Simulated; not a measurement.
## Energy ranking of NbP2 structures

Computed with DFT PBE, scalar-relativistic, plane waves, PAW. All cells share a 420 eV cutoff and Γ-centred k meshes spaced at most 0.3 Å⁻¹ (0.19 for metals, 2π included).

These are static lattice energies at zero pressure. Only the structures computed here compete, so a lower one can exist. The k mesh leaves about 4 meV/atom of noise in metals. No run is spin-polarised.

```csv
#,started from,space group,atoms,V (Å³/atom),ΔE (meV/atom),gap on mesh (eV)
1,database cell,C2/m (No. 12),6,16.1,0,0.00
2,"ThSi2 type, changed",I4_1/amd (No. 141),6,16.1,445,0.00
3,"anatase type, changed",I4_1/amd (No. 141),6,15.8,451,0.00
4,"CaCl2 type, changed",P4_2/mnm (No. 136),6,20.8,606,0.00
5,fluorite type,Fm-3m (No. 225),3,18.3,685,0.00
6,a random cell,P4_2/nnm (No. 134),6,20.2,755,0.00
7,cubic Laves (C15) type,Fd-3m (No. 227),6,14.8,1051,0.00
```

The lowest structure: Space group C2/m (No. 12), monoclinic, a = 8.891 Å, b = 3.283 Å, c = 7.567 Å, β = 119.0°. Nb is coordinated by 8 P at 2.58–2.64 Å, 1 Nb at 2.99 Å and 2 Nb at 3.28 Å; around P on Wyckoff site i (2 atoms of the primitive cell) lie 5 Nb at 2.61–2.64 Å and 3 P at 2.79–2.90 Å; P on Wyckoff site i (2 atoms of the primitive cell) is coordinated by 1 P at 2.22 Å, 3 Nb at 2.58 Å and 2 P at 2.81 Å. Its energy against the elements is -0.73 eV/atom. The zero of energy is the lowest elemental structures computed at the same level; no fitted shifts are applied.

```
Nb P
1.0
     4.44543   -1.64168    0.00000
     4.44543    1.64168    0.00000
    -3.66478    0.00000    6.62026
Nb P
2 4
Direct
  0.84041 0.84041 0.79963
  0.15959 0.15959 0.20036
  0.59688 0.59688 0.89979
  0.40312 0.40312 0.10021
  0.13391 0.13391 0.52597
  0.86609 0.86609 0.47403
```

The second: Space group I4_1/amd (No. 141), tetragonal, a = 3.219 Å, c = 18.695 Å. Around Nb lie 8 P at 2.62 Å; P is coordinated by 3 P at 2.61 Å and 4 Nb at 2.62 Å.

Time and hardware: 12 of the runs behind this needed 4.8 s to 4 min of wall time each (median 80 s), on 1 to 4 threads of various Intel Xeon processors (where recorded). Launch command of the longest: `dft run input.yaml --threads 1 --pin off --max-ram 2560MiB --backend cpu --events-out ev --progress --plain --runs-dir out`. Some hosts were shared, so the times are rough. The program was a development build.
